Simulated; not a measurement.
## Putting H into CuPd

All numbers below come from DFT PBE, scalar-relativistic, plane waves, PAW.

Cutoff 420 eV; k points 12×12×12 on the computed 2-atom cell (Γ-centred); Gaussian smearing, width 0.10 eV; no spin polarisation for the host; each changed cell takes a mesh and smearing chosen by its own gap and starts from the host's moments or customary ones, or runs without spin. Cells and atoms are relaxed to the nearest stationary point that keeps the symmetry of their start (forces under 0.02 to 0.04 eV/Å, stress under 0.1 to 0.2 GPa); energies are at zero smearing, without zero-point or thermal terms.

Relaxed host (gap on the mesh 0 eV):

```yaml
crystal:
  lattice:
    - [3.01432, 0.00000, 0.00000]
    - [0.00000, 3.01432, 0.00000]
    - [0.00000, 0.00000, 3.01432]
  atoms:
    - { symbol: Cu, position: [0.00000, 0.00000, 0.00000] }
    - { symbol: Pd, position: [0.50000, 0.50000, 0.50000] }
```

Cases: (1) 1 H in a 2×2×1 repeat of the cell, at (0.000 0.125 0.500) in fractions of that repeat, 1.69 Å from the nearest atom of the relaxed host.

Problem. Give the energy per H taken from half an H2 molecule (negative: uptake is favourable), the swelling and the final surroundings.

Solution.
```json
{"case": "1", "formula": "Cu4HPd4", "energy per H (eV)": "0.01", "ΔV (%)": "+2.6", "principal strains (%)": "+6.0 -1.0 -2.1", "nearest host atoms of the first H": "2 (Pd) from 1.76 Å", "gap (eV)": "0"}
```

Each ion keeps what symmetry its start has, so a lower place off a symmetric site can be missed, above all for H.

Relaxed structure of case 1:

```
Cu Pd H
1.0
     6.38774    0.00000    0.00000
     0.00000    5.96581    0.00000
     0.00000    0.00000    2.95053
Cu Pd H
4 4 1
Direct
  0.50000 0.96101 0.00000
  0.50000 0.51137 0.00000
  0.00000 0.99962 0.00000
  0.00000 0.47272 0.00000
  0.27543 0.23620 0.50000
  0.23434 0.73617 0.50000
  0.72457 0.23620 0.50000
  0.76566 0.73617 0.50000
  0.00000 0.23554 0.50000
```

Cost: 2 runs of about 8.4 core-minutes in all, on Intel Xeon Platinum 8488C (Sapphire Rapids) (shared hosts).